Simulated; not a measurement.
BiAu:

```
Bi Au
1.0
     2.22316   -2.20095    0.00000
     2.22316    2.20095    0.00000
    -0.16568    0.00000    5.70356
Bi Au
1 1
Cartesian
  -0.0828 0.0000 2.8518
  0.0000 0.0000 0.0000
```

The cell comes from a database or a generator and needn't be the stable form of this composition.

Program: an electronic-structure code. Alike in all runs: task band structure; potentials or basis all-electron LAPW, scalar-relativistic; no spin polarisation; cell as given; k mesh 9 × 9 × 5; cutoff (eV) 255; smearing fermi-dirac 0.05 eV; basis error allowed 0.001 eV/atom.

Problem. Order these runs on this cell by their pressure, lowest first.
A. level BLYP
B. level PBEsol
C. level revPBE
D. level LDA

Solution. D (-5.6 GPa), B (-3.6 GPa), C (1.6 GPa), A (4.7 GPa).

Runs at the PBE level aren't shown here.

Run times: 4 timed runs behind this (inputs of 2 atoms) needed 71 to 73 s of wall time each, on one thread of Arm Neoverse V1. The hosts were shared, and the program was a development build.
